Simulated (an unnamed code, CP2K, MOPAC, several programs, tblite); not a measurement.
**Cu3SbSe4 (I-42m) from semi-empirical methods to plane-wave DFT**

Cu3SbSe4 (started from an entry of an open crystallographic database), relaxed with r2SCAN in the unnamed code, was computed with several methods. It is tetragonal, I-42m (No. 121); conventional cell a = 5.661 Å, c = 11.296 Å, 22.63 Å³ an atom. Around Cu lie 4 Se at 2.41 Å; around Cu lie 4 Se at 2.40 Å; around Sb lie 4 Se at 2.60 Å; around Se lie 3 Cu at 2.40–2.41 Å and 1 Sb at 2.60 Å. The values are computed, spin-unpolarised, and not measurements.

```
Cu Sb Se
1.0
    -2.83064    2.83064    5.64790
     2.83064   -2.83064    5.64790
     2.83064    2.83064   -5.64790
Cu Sb Se
3 1 4
Direct
  0.50000 0.50000 0.00000
  0.75000 0.25000 0.50000
  0.25000 0.75000 0.50000
  0.00000 0.00000 0.00000
  0.60137 0.60137 0.46971
  0.39863 0.86834 0.00000
  0.13166 0.13166 0.53029
  0.86834 0.39863 0.00000
```

Gaps and times are for a single point on this cell; volume and bulk modulus come from each method's own relaxation or energy curve at fixed shape, which is too stiff where a cell has free coordinates or axes. Times are rough, from shared hosts (Arm Neoverse V1), and each method has its own mesh and cell size. A double dagger marks a value from a curve with shape and coordinates held. PM7 (MOPAC) and PM6 (MOPAC): levels, charges or heat of formation failed a check of plausibility, so no values are given. PM6 (MOPAC), PM7 (MOPAC), GFN1-xTB (tblite), GFN2-xTB (tblite) treat a cluster of cells at its zone centre, which samples few k points: where these miss a band edge, the gap comes out too large for that reason alone. Gaps from k meshes are read at a limited set of points (mesh, symmetry points, PBE's band edges), so each method's own least gap may be somewhat smaller. xTB and the PM methods were fitted mostly to molecules, and can miss a solid's gap by electronvolts. Minimal bases can be far off for gaps. d marks a direct gap, i an indirect one (no mark: not told apart), a dash a value that wasn't computed or didn't pass its checks.

```json
{"method": "GFN1-xTB (tblite)", "kind": "tight binding", "gap (eV)": "0.32", "own volume (Å³/atom)": "22.69‡", "bulk modulus (GPa)": "74‡", "atoms computed": "64", "processor time": "–"}
{"method": "PM7 (MOPAC)", "kind": "semi-empirical", "gap (eV)": "–", "own volume (Å³/atom)": "–", "bulk modulus (GPa)": "–", "atoms computed": "64", "processor time": "–"}
{"method": "GFN2-xTB (tblite)", "kind": "tight binding", "gap (eV)": "0.38", "own volume (Å³/atom)": "24.44‡", "bulk modulus (GPa)": "44‡", "atoms computed": "64", "processor time": "–"}
{"method": "light PBE (260 eV and a coarse mesh)", "kind": "light plane-wave", "gap (eV)": "overlap 0.43", "own volume (Å³/atom)": "–", "bulk modulus (GPa)": "–", "atoms computed": "8", "processor time": "8.7 s"}
{"method": "PBE/SZV (CP2K)", "kind": "small basis", "gap (eV)": "overlap 0.56", "own volume (Å³/atom)": "–", "bulk modulus (GPa)": "–", "atoms computed": "8", "processor time": "–"}
{"method": "PM6 (MOPAC)", "kind": "semi-empirical", "gap (eV)": "–", "own volume (Å³/atom)": "–", "bulk modulus (GPa)": "–", "atoms computed": "64", "processor time": "–"}
{"method": "PBE", "kind": "semilocal", "gap (eV)": "overlap 0.51", "own volume (Å³/atom)": "23.41", "bulk modulus (GPa)": "59‡", "atoms computed": "8", "processor time": "61 s"}
{"method": "PBE/DZVP (CP2K)", "kind": "small basis", "gap (eV)": "overlap 0.51", "own volume (Å³/atom)": "23.95‡", "bulk modulus (GPa)": "57‡", "atoms computed": "8", "processor time": "–"}
{"method": "r2SCAN", "kind": "semilocal", "gap (eV)": "overlap 0.43", "own volume (Å³/atom)": "22.63", "bulk modulus (GPa)": "66‡", "atoms computed": "8", "processor time": "2.3 min"}
```

Volumes against r2SCAN's: PBE +3.5 %.

With PBE and r2SCAN the bands overlap or touch, or nearly. Semilocal functionals can close a real gap, so this doesn't show a metal; small gaps of other methods may in turn close between the points read or with spin-orbit coupling, and the solid may be a semimetal.

No spin-orbit coupling is included; it can move band edges with weight on the heavy atoms by tenths of an eV.
